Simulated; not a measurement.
**A run on Al₃Cu₂ that went wrong**

Someone meant to compute Al₃Cu₂ with PBEsol, plane waves and PAW and wrote this input.

```yaml
crystal:
  lattice:
    - [4.0919516368, 0.0, 0.0]
    - [-2.0459758184, 3.5437340685, 0.0]
    - [0.0, 0.0, 4.9927787]
  atoms:
    - { symbol: Al, position: [0.0, 0.0, 0.0] }
    - { symbol: Al, position: [0.3333333333, 0.6666666667, 0.34992535] }
    - { symbol: Al, position: [0.3333333333, 0.6666666667, 0.83951213] }
    - { symbol: Cu, position: [0.6666666667, 0.3333333333, 0.65007465] }
    - { symbol: Cu, position: [0.6666666667, 0.3333333333, 0.16048787] }
basis:
  ecutwfc: 420
kpoints:
  mp_grid: { grid: [12, 12, 8] }
hamiltonian:
  xc: pbesol
scf:
  occupations: { method: gaussian, width: 0.1 }
  max_iter: 92
output:
  forces: true
  stress: true
  eigenvalues: true
```

Command:

```bash
dft run input.yaml --threads 1 --pin off --max-ram 2560MiB --backend cpu --events-out ev --progress --plain --runs-dir out
```

From the log (HF is the Harris–Foulkes energy, dr2 the density residual in eV):

```text
Pseudopotential: Al, paw, valence charge 3, recommended cutoff 420 eV (normal)
Pseudopotential: Cu, paw, valence charge 19, recommended cutoff 420 eV (normal)
Crystal: 5 atoms, lattice volume = 72.399 Å³
Basis set: ecut = 420 eV, 1397 PW (Γ), exchange–correlation on 60×60×72 points (8 copies of the dense FFT grid, shifted against one another)
Bands: 29, of which v1, the nominal top of the filled ones, is band 24 counted from 1 (23 counted from 0)
Symmetry: 6 space group operations
Space group: P3m1 (ITA 156), of the structure as read, at distance tolerance 4.2e-5 Å
k-points: 131 of 1152 (time reversal used)
PAW frozen core: Al, regenerated for the run's functional, and the local potential with it (the file was generated under x = pbe(κ = 0.804, μ = 0.2195), c = pbe(β = 0.0667))
PAW frozen core: Cu, regenerated for the run's functional, and the local potential with it (the file was generated under x = pbe(κ = 0.804, μ = 0.2195), c = pbe(β = 0.0667))
Initial density: superposition of atomic densities, corrected by the library's trained network
SCF iter   1: HF=-14750.671900 eV  Δρ=7.00e-3  dr2=3.01e-2
SCF iter   2: HF=-14750.665874 eV  Δρ=2.12e-3  dr2=8.29e-3
SCF iter   3: HF=-14750.664595 eV  Δρ=1.47e-3  dr2=3.88e-3
SCF iter   4: HF=-14750.663575 eV  Δρ=3.36e-4  dr2=1.32e-4
   ...
SCF iter   7: HF=-14750.663558 eV  Δρ=7.31e-5  dr2=2.66e-6
SCF iter   8: HF=-14750.663558 eV  Δρ=2.23e-5  dr2=2.55e-7
SCF iter   9: F=-14750.663558 eV  HF=-14750.663558 eV  Δρ=4.22e-6  dr2=1.24e-8
SCF 1 converged in 9 iterations: F = -14750.663558 eV  dr2 = 1.24e-8
SCF converged after 9 iterations
Free energy (F): -14750.663558 eV
E sigma→0 (E₀):  -14750.659164 eV
Entropy (-TS):   -0.008788 eV (-1.758 meV/atom)
Fermi energy:    11.096444 eV
--- Forces (eV/Å), atoms counted from 1 ---
  atom   1  Al     0.00000000    -0.00000000     0.60755770
  atom   2  Al     0.00000000    -0.00000000     0.30304654
  atom   3  Al    -0.00000000    -0.00000000    -0.45577896
  atom   4  Cu    -0.00000000    -0.00000000    -0.06416002
  atom   5  Cu    -0.00000000     0.00000000    -0.39064986
--- Stress (GPa, compression-positive) ---
        3.794234       0.000000       0.000000
        0.000000       3.794234      -0.000000
        0.000000       0.000000       8.348429
  P = ⅓ Tr σ = 5.3123 GPa (53.123 kbar)
```

**Question.** What is the cause?
A. One k-point for a metal
B. No empty bands beside a smearing
C. Two atoms' positions swapped
D. A cutoff meant in rydberg typed as eV
E. An unconverged density accepted at the iteration limit

**Answer.** C. Two unlike atoms sit on each other's sites. The cure is the atoms on their own sites.

Mended input, as a difference (which also takes the iteration limit of the reference run):

```diff
 crystal:
   atoms:
-    - { symbol: Al, position: [0.3333333333, 0.6666666667, 0.83951213] }
-    - { symbol: Cu, position: [0.6666666667, 0.3333333333, 0.65007465] }
+    - { symbol: Al, position: [0.66666667, 0.33333333, 0.65007465] }
+    - { symbol: Cu, position: [0.33333333, 0.66666667, 0.83951213] }
 scf:
-  max_iter: 92
```

With the mended input the run converges and gives no gap, a pressure of 0.13 GPa. The faulty run's energy lay 276 meV per atom higher.

The mended run took 44 s on 1 thread of AMD EPYC (Zen 3) (shared host), peak memory 0.49 GiB.